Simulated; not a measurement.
## Li2Se: the effect of functional

The system is Li2Se.

```xyz
3
Lattice="0.0000 3.0614 3.0614 3.0614 0.0000 3.0614 3.0614 3.0614 0.0000" Properties=species:S:1:pos:R:3 pbc="T T T"
Se    0.0000    0.0000    0.0000
Li    4.5921    4.5921    4.5921
Li    1.5307    1.5307    1.5307
```

The cell isn't the ideal one: volume scaled by 1.06.

Alike in all runs:

| Property | Result |
| --- | --- |
| Program | unnamed code |
| Task | single point |
| Potentials or basis | all-electron LAPW, scalar-relativistic |
| Basis error allowed | 0.002 eV/atom |
| k mesh | 8 × 8 × 8 |
| Occupations | fermi-dirac, width 0.05 eV |
| Spin | no spin polarisation |

```csv
functional,cutoff,gap on the mesh (eV),pressure (GPa)
LDA,143 eV (chosen from the basis error),2.85,-4.0
PBEsol,142 eV (chosen from the basis error),2.88,-2.6
r2SCAN,142 eV (chosen from the basis error),?,?
```

Q: What does the run with functional r2SCAN give?

A: gap on the mesh 3.52 eV; pressure -2.1 GPa.

A k mesh can miss the band edges.

Wall times with 3 atoms in the input: PBEsol single point, 1.9 s on 2 threads of Arm Neoverse V2; LDA single point, 2.1 s on 2 threads of Arm Neoverse V1; r2SCAN single point, 2.7 s on 2 threads of Arm Neoverse V1. This isn't a like-for-like benchmark. The hosts were shared with other jobs. The program was a development build.
